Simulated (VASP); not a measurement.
# PbTe: local potentials

PbTe, Pm-3m (no. 221), 2 atoms in the cell. PBE, local potentials; PAW potentials Pb_d, Te (PBE set).

## Input

INCAR.step1:
```
SYSTEM = TePb
ALGO = Normal
EDIFF = 1E-6
ENCUT = 750
GGA = PE
ISMEAR = 0
KPAR = 2
LASPH = .True.
LCHARG = .False.
LREAL = .False.
LVHAR = .True.
LWAVE = .True.
NBANDS = 17
NELM = 120
PREC = Accurate
SIGMA = 0.02
```

INCAR.step2, as INCAR.step1 but for:
```
- LVHAR = .True.
- LWAVE = .True.
+ ISTART = 1
+ LVTOT = .True.
+ LWAVE = .False.
```

KPOINTS:
```
Automatic mesh
0
Gamma
  10 10 10
  0 0 0
```

POSCAR:
```
TePb
1.0
    4.0022870000      0.0000000000      0.0000000000
    0.0000000000      4.0022870000      0.0000000000
    0.0000000000      0.0000000000      4.0022870000
Pb Te
1 1
Direct
    0.0000000000      0.0000000000      0.0000000000
    0.5000000000      0.5000000000      0.5000000000
```

Commands (each step's output is kept before the next begins):
```
cat potpaw_PBE.64/Pb_d/POTCAR potpaw_PBE.64/Te/POTCAR > POTCAR
cp INCAR.step1 INCAR
mpirun -np 2 vasp_std > vasp.out
cp INCAR.step2 INCAR
mpirun -np 2 vasp_std > vasp.out
```

## Result

- Top filled level over the potential at the emptiest point (eV): -3.33
- Mean exchange-correlation potential (eV): -9.69
- Exchange-correlation potential at the emptiest point (eV): -6.56

Limits: this is another structure than the stable one of the compound; the top filled level is the valence top on the mesh where the run has a gap and the Fermi level where it has none, and both move with the k mesh.

VASP 6.6.1 took 45 s on 2 cores (Intel Xeon Platinum 8259CL @ 2.50GHz (Skylake/Cascade Lake)), a shared host.
